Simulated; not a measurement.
**TiAl3 under changes of volume**

One of the cells (15.634 Å³/atom); the others are scaled copies at fixed shape and fractional positions:

```
CELL_PARAMETERS angstrom
-1.91111 1.91111 4.28067
1.91111 -1.91111 4.28067
1.91111 1.91111 -4.28067
ATOMIC_POSITIONS crystal
Ti 0.00000 0.00000 0.00000
Al 0.25000 0.75000 0.50000
Al 0.75000 0.25000 0.50000
Al 0.50000 0.50000 0.00000
```

The cell comes from a database or a generator and needn't be the stable form of this composition.

- Program: an electronic-structure code
- Functional: r2SCAN
- Potentials or basis: all-electron LAPW, scalar-relativistic
- Cutoff: 196 eV (chosen from the basis error)
- Basis error allowed: 0.002 eV/atom
- k mesh: 10 × 10 × 10
- Occupations: fermi-dirac, width 0.05 eV
- Spin: no spin polarisation

```csv
volume (Å³/atom),energy over the lowest point (meV/atom),pressure (GPa)
14.696,23.27,8.2
15.009,10.18,5.3
15.322,2.59,2.6
15.634,0.00,0.2
15.947,1.93,-2.0
16.260,?,?
16.572,17.59,-5.8
```

Question: What does the run at 16.260 Å³/atom give?

Answer: Energy over the lowest point 7.93 meV/atom; pressure -4.0 GPa.

Worked out: A Birch-Murnaghan fit of order 3 (a polynomial in V^(-2/3)) to the other rows has its minimum at 15.65 Å³/atom with B0 = V·E''(V) = 115 GPa and B' = 4.0 at fixed shape and positions, which overstates the stiffness. It gives 7.93 meV/atom at 16.260 Å³/atom, against the run's 7.93, and -dE/dV = -4.1 GPa, against -4.0.

Energies are extrapolated to zero smearing.

Run times: 7 timed runs behind this (r2SCAN single point; inputs of 4 atoms) needed 44 to 60 s of wall time each (median 55 s), on 2 threads of Intel Xeon at 2.5 GHz (Skylake/Cascade Lake). Launch command: `dft run input.yaml --threads 2 --pin off --max-ram 6144MiB --backend cpu --events-out ev --progress --plain --runs-dir out`. The hosts were shared with other jobs. The program was a development build.
